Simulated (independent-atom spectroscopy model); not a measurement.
## Sr₃B₂S₆: ion backscattering

Material: Sr₃B₂S₆, density 3.065 g/cm³ (from a DFT-relaxed cell). Simulated ion backscattering from a thin film (Rutherford cross sections with L'Ecuyer screening, mean atomic weights, no energy loss or resonances); ideal resolution, and atoms about as light as the ion give no peak.

Input settings:

```yaml
task: "rbs"
elements: ["Sr", "B", "S"]
counts: [3, 2, 6]
density: 3.065   # g/cm^3
ion: "He"
ion_energy: 1.5   # MeV
scattering_angle: 170   # deg
```

Conditions: 1.5 MeV ⁴He ions, scattering angle 170°.

```csv
energy (keV),assignment,relative intensity,kinematic factor,cross section (b/sr)
320,B,0.87,0.2136,0.0437
911,S,34.7,0.6076,0.579
1251,Sr,100.0,0.8340,3.33
```
